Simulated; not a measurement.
# MgPd (Pm-3m): notebook, part 2 of 2

Earlier steps stand in the parts before.

## Step 4: Relaxation of cell and atoms, PBE+D3(BJ)-ATM

The input, input.yaml:

```yaml
crystal:
  lattice:
    - [3.16, 0.0, 0.0]
    - [0.0, 3.16, 0.0]
    - [0.0, 0.0, 3.16]
  atoms:
    - { symbol: Pd, position: [0.5, 0.5, 0.5] }
    - { symbol: Mg, position: [0.0, 0.0, 0.0] }
hamiltonian:
  xc: pbe
  pseudopotentials: { kind: paw }
  dispersion: d3bjatm
kpoints:
  mp_grid: { grid: [8, 8, 8] }
scf:
  occupations: { method: fermi_dirac, width: 0.05 }
output:
  forces: true
  stress: true
  eigenvalues: true
relax:
  f_tol: 0.01
  max_steps: 40
  cell: { stress_tol: 0.05 }
```

Potentials or basis: built-in PAW.

Run with:

```sh
$ dft run input.yaml --threads 2 --pin off --max-ram 5632MiB --backend cpu --events-out ev --progress --plain --runs-dir out
```

Standard output:

```text
Warning: RAYON_NUM_THREADS=2 ignored (pool sized by the plan → 2); use --threads N
Engine: dft, x86_64-unknown-linux-gnu
Pseudopotentials: kind: paw
Pseudopotential: Pd, paw, valence charge 18, recommended cutoff 420 eV (normal), Pd.paw
Pseudopotential: Mg, paw, valence charge 10, recommended cutoff 420 eV (normal), Mg.paw
Functional definition: PBE
  parameter kappa = 0.804
  parameter beta = 0.06672455060314922
  exchange = pbe_x(kappa = kappa, mu = beta*pi^2/3)
  correlation = pbe_c(beta = beta)
Crystal: 2 atoms, lattice volume = 31.554 Å³
Basis set: ecut = 420 eV, 619 PW (Γ), exchange–correlation on 48×48×48 points (8 copies of the dense FFT grid, shifted against one another)
Bands: 18, of which v1, the nominal top of the filled ones, is band 14 counted from 1 (13 counted from 0)
Symmetry: 48 space group operations
Space group: Pm-3m (ITA 221), of the structure as read, at distance tolerance 3.2e-5 Å
k-points: 35 of 512
Non-local potential: Pd, projectors of the file, l = 0: 2, l = 1: 2, l = 2: 2, l = 3: 1
Non-local potential: Mg, projectors of the file, l = 0: 3, l = 1: 2, l = 2: 1
PAW form: soft (Blöchl's): semilocal exchange-correlation on the pseudo side does not see the compensation charge
PAW one-centre angular grid: Pd, 590 points (default); XC on 64 Gauss nodes
PAW one-centre angular grid: Mg, 110 points (default); XC on 64 Gauss nodes
Initial density: superposition of atomic densities (neutral atoms: chi_scale 0, normalization atom), corrected by the library's trained network
Initial wavefunctions: pseudopotential atomic-orbital guess
Functional: x = pbe(κ = 0.804, μ = 0.2195149727645171), c = pbe(β = 0.06672455060314922)
SCF iter   1: F=—  HF=-8898.986896 eV  |F-HF|=—  |Δ(HF+E_count)|=         —  Δρ=2.02e-3  dr2=5.36e-4  ethr=1.77e-3  ⟨swp⟩=5.3  Hψ=2957  notcnv=0
preconditioner: auto → none  [metal: Δε(μ)=0.110 eV  Ē_g=9.293 eV  σ=0.050 eV  W_gap=0.49  n_scr=6 (ndim 8)  ℏωp=22.9 eV  f_vac=0.000  D(μ)=1.18/eV (n_scr^D=6)  sad-step TF]
SCF iter   2: F=—  HF=-8898.987447 eV  |F-HF|=—  |Δ(HF+E_count)|=   5.51e-4  Δρ=1.07e-3  dr2=2.33e-4  ethr=1.91e-6  ⟨swp⟩=1.7  Hψ=1061  notcnv=0
SCF iter   3: F=—  HF=-8898.987404 eV  |F-HF|=—  |Δ(HF+E_count)|=   4.23e-5  Δρ=1.31e-4  dr2=3.52e-6  ethr=8.32e-7  ⟨swp⟩=2.1  Hψ=732  notcnv=0
SCF iter   4: F=—  HF=-8898.987392 eV  |F-HF|=—  |Δ(HF+E_count)|=   1.27e-5  Δρ=2.96e-5  dr2=1.55e-7  ethr=1.26e-8  ⟨swp⟩=2.2  Hψ=1072  notcnv=0
iter 5 did not close the SCF: its close was put off for the readings that it lacked (scf_convergence_deferred on its scf_iter line)
SCF iter   5: F=-8898.987391 eV  HF=-8898.987391 eV  |F-HF|=1.82e-8  |Δ(HF+E_count)|=   6.35e-8  Δρ=8.67e-6  dr2=2.18e-8  ethr=5.54e-10  ⟨swp⟩=2.0  Hψ=1082  notcnv=0
SCF iter   6: F=-8898.987391 eV  HF=-8898.987391 eV  |F-HF|=8.37e-11  |Δ(HF+E_count)|=   3.24e-9  Δρ=1.40e-6  dr2=2.10e-10  ethr=7.78e-11  ⟨swp⟩=2.3  Hψ=2027  notcnv=0
SCF 1 converged in 6 iterations: F = -8898.987391 eV  dr2 = 2.10e-10
relax step   1: F+E_penalty+E_count = -8898.98739149 eV  Δ(F+E_penalty+E_count) = +0.000e0 eV  max|allowed force component| = 1.144e-28 eV/Å  Δτ_max = 0.0000 Å  P = -1.427 GPa  Ω = 31.554 Å³  (6 SCF iters, dr2 threshold 1.00e-7 eV, accepted)
Crystal: 2 atoms, lattice volume = 31.008 Å³
Initial density: handed on by an earlier stage of this run
Initial wavefunctions: those handed on with the density
iter 1 solved again at ethr=2.83e-5 eV; its pass at ethr=3.10e-3 eV (dr2=7.94e-3 eV) is discarded
[... 25 lines left out ...]
SCF iter   1: F=—  HF=-8898.989379 eV  |F-HF|=—  |Δ(HF+E_count)|=         —  Δρ=2.71e-5  dr2=3.98e-8  ethr=3.60e-9  ⟨swp⟩=3.8  Hψ=4911  notcnv=0
preconditioner: auto → none  [insulator: Δε(μ)=0.118 eV  Ē_g=9.391 eV  σ=0.050 eV  W_gap=0.53  n_scr=6 (ndim 8)  ℏωp=23.1 eV  f_vac=0.000  D(μ)=1.17/eV (n_scr^D=6)  ε∞_Penn≈7.0]
SCF iter   2: F=—  HF=-8898.989374 eV  |F-HF|=—  |Δ(HF+E_count)|=   5.44e-6  Δρ=1.23e-5  dr2=7.95e-9  ethr=1.42e-10  ⟨swp⟩=2.0  Hψ=1120  notcnv=0
SCF iter   3: F=—  HF=-8898.989374 eV  |F-HF|=—  |Δ(HF+E_count)|=   8.27e-9  Δρ=2.11e-6  dr2=4.64e-10  ethr=2.84e-11  ⟨swp⟩=2.0  Hψ=847  notcnv=0
SCF iter   4: F=—  HF=-8898.989374 eV  |F-HF|=—  |Δ(HF+E_count)|=  3.20e-10  Δρ=4.65e-7  dr2=2.15e-11  ethr=1.66e-12  ⟨swp⟩=2.0  Hψ=1051  notcnv=0
iter 5 did not close the SCF: its close was put off for the readings that it lacked (scf_convergence_deferred on its scf_iter line)
SCF iter   5: F=-8898.989374 eV  HF=-8898.989374 eV  |F-HF|=3.64e-12  |Δ(HF+E_count)|=  2.73e-11  Δρ=5.48e-8  dr2=9.84e-13  ethr=1.00e-12  ⟨swp⟩=1.0  Hψ=630  notcnv=0
iter 6 did not close the SCF: its close was put off for the readings that it lacked (scf_convergence_deferred on its scf_iter line)
SCF iter   6: F=-8898.989374 eV  HF=-8898.989374 eV  |F-HF|=1.82e-12  |Δ(HF+E_count)|=  3.64e-12  Δρ=8.95e-9  dr2=2.13e-14  ethr=1.00e-12  ⟨swp⟩=1.0  Hψ=630  notcnv=0
iter 7 did not close the SCF: its close was put off for the readings that it lacked (scf_convergence_deferred on its scf_iter line)
SCF iter   7: F=-8898.989374 eV  HF=-8898.989374 eV  |F-HF|=1.82e-12  |Δ(HF+E_count)|=  3.64e-12  Δρ=1.43e-9  dr2=2.94e-16  ethr=1.00e-12  ⟨swp⟩=1.0  Hψ=630  notcnv=0
iter 8 did not close the SCF: its close was put off for the readings that it lacked (scf_convergence_deferred on its scf_iter line)
SCF iter   8: F=-8898.989374 eV  HF=-8898.989374 eV  |F-HF|=1.82e-12  |Δ(HF+E_count)|=  1.82e-12  Δρ=1.38e-10  dr2=4.85e-18  ethr=1.00e-12  ⟨swp⟩=1.0  Hψ=630  notcnv=0
SCF iter   9: F=-8898.989374 eV  HF=-8898.989374 eV  |F-HF|=1.82e-12  |Δ(HF+E_count)|=  1.82e-12  Δρ=1.67e-11  dr2=6.06e-20  ethr=1.00e-12  ⟨swp⟩=1.0  Hψ=1400  notcnv=0
SCF 4 converged in 9 iterations: F = -8898.989374 eV  dr2 = 6.06e-20
relax step   4: F+E_penalty+E_count = -8898.98937359 eV  Δ(F+E_penalty+E_count) = +1.063e-4 eV  max|allowed force component| = 4.289e-30 eV/Å  Δτ_max = 0.0000 Å  P = -0.003 GPa  Ω = 31.114 Å³  stress off target by 3.09e-3 GPa  SCF on the basis re-selected at this cell (its energy is not comparable with the rows above)  (9 SCF iters)
basis re-selected at this cell: Δ(F+E_penalty+E_count) = +1.063e-4 eV, ΔP = +0.006 GPa vs the last step (what re-selecting the basis moved, of the pressure what is left beyond the Pulay correction that the steps carried, after the strain that the cell walked since its last selection, with what the two solves' SCF thresholds leave and, on support functions, any second-order correction that the steps lacked; it is no measure of the basis error at this ecutwfc). This SCF's stress stands 3.09e-3 GPa from its target on what of the cell is left free (relax.cell.stress_tol is 5.00e-2 GPa) and its largest allowed force component is 4.29e-30 eV/Å (relax.f_tol is 1.00e-2 eV/Å): within both
SCF converged after 9 iterations
Free energy (F): -8898.989374 eV
Harris-Foulkes:  -8898.989374 eV  (|F-HF|=1.82e-12)
Internal energy: -8898.979520 eV  (E = F + TS)
E sigma→0 (E₀):  -8898.984447 eV
Entropy (-TS):   -0.009854 eV (-4.927 meV/atom)
Fermi energy:    13.887256 eV
--- Per-component energies (eV) ---
  E_band       = -518.268040
  E_kinetic    = 593.063438
  E_local      = -3478.277890  (includes V_loc(G=0)·N_el)
  E_nonlocal   = 312.037812
  E_hartree    = 1331.653488
  E_xc         = -199.224011
  E_vxc        = -251.072694  (∫ρ·V_xc dr)
  E_paw        = -4042.596470  (= ΣΔE_a)
  E_vpaw       = -357.325854  (= ΣTr[D̂ρ^β])
  E_aug_tail   = 0.000173  (compensation charges beyond the density's cutoff)
  E_ewald      = -3414.725163
  E_disp       = -0.910896  (pairwise vdW)
  E_smearing   = -0.009854  (= −TS)
  E_closure    = 0.000000  (closes the sum)
  Σ components = -8898.989374   (vs F -8898.989374, Δ=0.00e0)
--- Forces (eV/Å), atoms counted from 1 ---
  atom   1  Pd     0.00000000     0.00000000     0.00000000
  atom   2  Mg     0.00000000    -0.00000000    -0.00000000
  max |Σ_I F_I| component: 8.38e-30 eV/Å
--- Stress (GPa, compression-positive) ---
       -0.003086       0.000000      -0.000000
        0.000000      -0.003086       0.000000
       -0.000000       0.000000      -0.003086
  P = ⅓ Tr σ = -0.0031 GPa (-0.031 kbar)
--- Band table (eV; the first three rows and the last of 35) ---
  k-point 0: bands = ["-70.5079", "-61.0882", "-36.2318", "-36.2318", "-36.2318", "-27.8338", "-27.8338", "-27.8338", "6.2358", "9.8421", "9.8421", "11.8658", "11.8658", "11.8658", "21.0556", "21.0556", "21.0556", "23.8155"]
  k-point 1: bands = ["-70.5075", "-61.0880", "-36.2391", "-36.2311", "-36.2311", "-27.8372", "-27.8337", "-27.8337", "6.4973", "9.8937", "9.9513", "11.7374", "11.7374", "11.8804", "19.2484", "21.4106", "21.4106", "23.6174"]
  k-point 2: bands = ["-70.5065", "-61.0876", "-36.2567", "-36.2296", "-36.2296", "-27.8453", "-27.8335", "-27.8335", "7.2366", "10.0224", "10.2174", "11.4497", "11.4497", "11.9161", "16.7038", "22.3554", "22.3554", "23.1328"]
  k-point 34: bands = ["-70.4997", "-61.0845", "-36.2722", "-36.2722", "-36.2722", "-27.8526", "-27.8526", "-27.8526", "9.6622", "9.6622", "9.6622", "12.6367", "12.6367", "17.3937", "17.3937", "17.3937", "20.3344", "21.1374"]
--- Relaxed structure (3 steps of the walk, 3 accepted, 1 SCFs on fresh bases) ---
  F+E_penalty+E_count = -8898.98937359 eV   max|allowed force component| = 4.289e-30 eV/Å   (the final SCF, on the basis selected at the relaxed cell)
  cell:  # Å, volume = 31.1137 Å³
    - [3.1452180905592866, -3.209883240645393e-35, -3.2098832406453934e-35]
    - [-3.209883240645393e-35, 3.1452180905592866, 0.0]
    - [-9.629649721936178e-35, 0.0, 3.1452180905592866]
  atoms:
    - { symbol: Pd, position: [0.5, 0.5, 0.5] }
    - { symbol: Mg, position: [-3.45367184120127e-34, 1.269732294558633e-34, 1.3857777534857762e-47] }
```

Wall time 2.1 s (2 threads of Intel Xeon 6975P-C (Granite Rapids), shared host); peak memory 0.32 GiB.

What came out:

- Free energy: -8898.9894 eV
- Relaxed volume: 15.56 Å³/atom
- Relaxed cell: a = 3.145 Å, b = 3.145 Å, c = 3.145 Å, α = 90.00°, β = 90.00°, γ = 90.00°
- Space group after relaxing (to 0.05 Å): Pm-3m (No. 221)
- Energy gained by relaxing: 1.0 meV/atom
- Ionic steps: 4
- Pressure after relaxing: 0.0 GPa
- Band gap on the k mesh: none (metal or under the smearing width)

The path:
```tsv
step	energy change (eV)	largest force (eV/Å)	volume (Å³)
1	0.0000	0.0000	31.55
2	-0.0020	0.0000	31.01
3	-0.0021	0.0000	31.11
4	-0.0020	0.0000	31.11
```

Final structure:
```
CELL_PARAMETERS angstrom
3.14522 0.00000 0.00000
0.00000 3.14522 0.00000
0.00000 0.00000 3.14522
ATOMIC_POSITIONS crystal
Pd 0.50000 0.50000 0.50000
Mg 0.00000 0.00000 0.00000
```

Caveat: the plane-wave basis is chosen anew once the cell has moved, so the energies of steps on either side of that aren't comparable; pairwise dispersion overbinds metals, which lowers pressure and volume.

## Step 5: Relaxation of cell and atoms, PBE+D4

input.yaml, as its differences from that of step 4:

```diff
@@ -11,3 +11,3 @@
   pseudopotentials: { kind: paw }
-  dispersion: d3bjatm
+  dispersion: d4
 kpoints:
```

Run with:

```sh
$ dft run input.yaml --threads 2 --pin off --max-ram 5632MiB --backend cpu --events-out ev --progress --plain --runs-dir out
```

Run time: 1.6 s. Hardware: 2 threads of Intel Xeon 6975P-C (Granite Rapids), shared host; peak memory 0.33 GiB.

The run converged. Its results:

```
Free energy                            : -8898.6019 eV
Relaxed volume                         : 15.82 Å³/atom
Relaxed cell                           : a = 3.163 Å, b = 3.163 Å, c = 3.163 Å, α = 90.00°, β = 90.00°, γ = 90.00°
Space group after relaxing (to 0.05 Å) : Pm-3m (No. 221)
Energy gained by relaxing              : 0.0 meV/atom
Ionic steps                            : 3
Pressure after relaxing                : 0.0 GPa
Band gap on the k mesh                 : none (metal or under the smearing width)
```

Final structure:
```cif
data_structure
_symmetry_space_group_name_H-M 'P 1'
_symmetry_Int_Tables_number 1
_cell_length_a 3.1627
_cell_length_b 3.1627
_cell_length_c 3.1627
_cell_angle_alpha 90.000
_cell_angle_beta 90.000
_cell_angle_gamma 90.000
_cell_volume 31.64
loop_
_atom_site_label
_atom_site_type_symbol
_atom_site_fract_x
_atom_site_fract_y
_atom_site_fract_z
_atom_site_occupancy
Pd1 Pd 0.50000 0.50000 0.50000 1
Mg1 Mg 0.00000 0.00000 0.00000 1
```

Levels at points of the mesh, in eV from the Fermi level:
| k point | band 11 | band 12 | band 13 | band 14 | band 15 | band 16 | band 17 | band 18 |
| --- | --- | --- | --- | --- | --- | --- | --- | --- |
| (0.00, 0.00, 0.00) | -3.96 | -1.99 | -1.99 | -1.99 | 7.09 | 7.09 | 7.09 | 9.85 |
| (0.00, 0.00, -0.50) | -3.37 | -2.75 | -2.75 | -1.89 | -0.22 | 8.54 | 10.44 | 10.44 |
| (0.00, -0.50, -0.50) | -2.63 | -2.63 | -1.28 | -0.19 | -0.19 | 2.72 | 5.22 | 13.27 |
| (-0.50, -0.50, -0.50) | -4.14 | -1.24 | -1.24 | 3.50 | 3.50 | 3.50 | 6.33 | 7.15 |

Caveat: the plane-wave basis is chosen anew once the cell has moved, so the energies of steps on either side of that aren't comparable; pairwise dispersion overbinds metals, which lowers pressure and volume.

## Step 6: Overview

```csv
level,gap on the mesh (eV),pressure (GPa),relaxed volume (Å³/atom)
PBE,none,0.0,16.23
PBE+D3(BJ),none,0.0,15.37
PBE+D3(BJ)-ATM,none,0.0,15.56
PBE+D4,none,0.0,15.82
```

Alike in all rows: task relaxation of cell and atoms; potentials or basis built-in PAW; no spin polarisation; cell relaxed; k mesh 8 × 8 × 8; cutoff (eV) 420; smearing fermi-dirac 0.05 eV.

Caveats: the plane-wave basis is chosen anew once the cell has moved, so the energies of steps on either side of that aren't comparable; pairwise dispersion overbinds metals, which lowers pressure and volume (some runs).

Total energies depend on the potentials used, so only differences within one code and one set of settings carry meaning.
